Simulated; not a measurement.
MgTe:

```
Te Mg
1.0
     0.00000    3.23200    3.23200
     3.23200    0.00000    3.23200
     3.23200    3.23200    0.00000
Te Mg
1 1
Direct
  0.25000 0.25000 0.25000
  0.00000 0.00000 0.00000
```

The cell comes from a database or a generator and needn't be the stable form of this composition.

Base run:

| Item | Value |
| --- | --- |
| Program | unnamed code |
| Functional | PBEsol |
| Potentials or basis | all-electron LAPW, scalar-relativistic |
| Cutoff | 199 eV (chosen from the basis error) |
| Basis error allowed | 0.001 eV/atom |
| k mesh | 7 × 7 × 7 |
| Occupations | fermi-dirac, width 0.05 eV |
| Spin | no spin polarisation |

Its results: band gap on the k mesh 2.30 eV, direct; pressure -0.4 GPa.

Task: After a change of settings the same cell gave: band gap on the k mesh 2.42 eV, direct; pressure 0.7 GPa. Which change was it?
A. functional from PBEsol to r2SCAN
B. functional from PBEsol to PBE
C. functional from PBEsol to LDA

Result: B.

PBE binds less tightly than PBEsol, so the same cell stands under more pressure.

Caveats: spin-orbit coupling is left out, which moves the levels of the heavy elements.

Wall times with 2 atoms in the input: PBE band structure, 25 s; PBEsol band structure, 27 s; LDA band structure, 30 s; r2SCAN band structure, 33 s. They ran on one thread of Intel Xeon at 2.5 GHz (Skylake/Cascade Lake). The times give a sense of scale, and aren't a controlled comparison. The hosts were shared, so the times are rough. The program was a development build.
